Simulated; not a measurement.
# How much do the gradients of K3VS4 depend on the method?

Cell: an entry of the Crystallography Open Database (COD), ions relaxed with PBE at fixed cell.

Space group Pnma (No. 62); a = 9.1430, b = 10.5900, c = 9.1070 Å.

```csv
site,Wyckoff,site symmetry,x,y,z
K1,8d,1,0.0519,0.9545,0.2078
K9,4c,.m.,0.1398,0.2500,0.4132
V,4c,.m.,0.2170,0.2500,0.9856
S17,4c,.m.,0.9991,0.2500,0.0790
S21,4c,.m.,0.1989,0.2500,0.7497
S25,8d,1,0.3314,0.0820,0.0526
```

One atom of each set is listed.

First run. Computed with an electronic-structure code: DFT, PBE, plane waves and PAW, scalar-relativistic, 420 eV cutoff, Γ-centred 3×3×3 k-points, Fermi–Dirac smearing 0.02 eV.

```json
{"site": "K1", "V_zz (10²¹ V/m²)": "1.20", "η": "0.73"}
{"site": "K9", "V_zz (10²¹ V/m²)": "1.75", "η": "0.56"}
{"site": "V", "V_zz (10²¹ V/m²)": "-0.65", "η": "0.76"}
{"site": "S17", "V_zz (10²¹ V/m²)": "0.81", "η": "0.51"}
{"site": "S21", "V_zz (10²¹ V/m²)": "1.57", "η": "0.48"}
{"site": "S25", "V_zz (10²¹ V/m²)": "0.78", "η": "0.16"}
```

Second run. The same atoms and settings, except that the functional is r2SCAN and the cutoff is 500 eV.

Task: What does the second run give?

Result: 

```json
{"site": "K1", "V_zz": "1.31", "η": "0.68", "change of V_zz": "+0.11"}
{"site": "K9", "V_zz": "1.88", "η": "0.59", "change of V_zz": "+0.13"}
{"site": "V", "V_zz": "-0.63", "η": "0.71", "change of V_zz": "+0.02"}
{"site": "S17", "V_zz": "1.43", "η": "0.18", "change of V_zz": "+0.62"}
{"site": "S21", "V_zz": "2.17", "η": "0.36", "change of V_zz": "+0.60"}
{"site": "S25", "V_zz": "1.31", "η": "0.11", "change of V_zz": "+0.53"}
```

The largest change of V_zz is on S17, from 0.81 to 1.43. In per cent, |V_zz| changes by +7 to +9 on K, -3 on V, +38 to +76 on S (all sites that start above 0.5). Where |V_zz| stays above 0.1, η moves most on S17, from 0.51 to 0.18.

Run times: of two timed runs behind this (inputs of 32 atoms), the shorter took 56 s of wall time and the longer 79 s, on 4 threads of AMD EPYC 7R43 (Zen 3) or Intel Xeon 6975P-C (Granite Rapids). Launch command: `dft run input.yaml --threads 4 --pin off --max-ram 10240MiB --backend cpu --events-out ev --progress --plain --runs-dir out`. The hosts were shared, so the times are rough. The program was a development build.
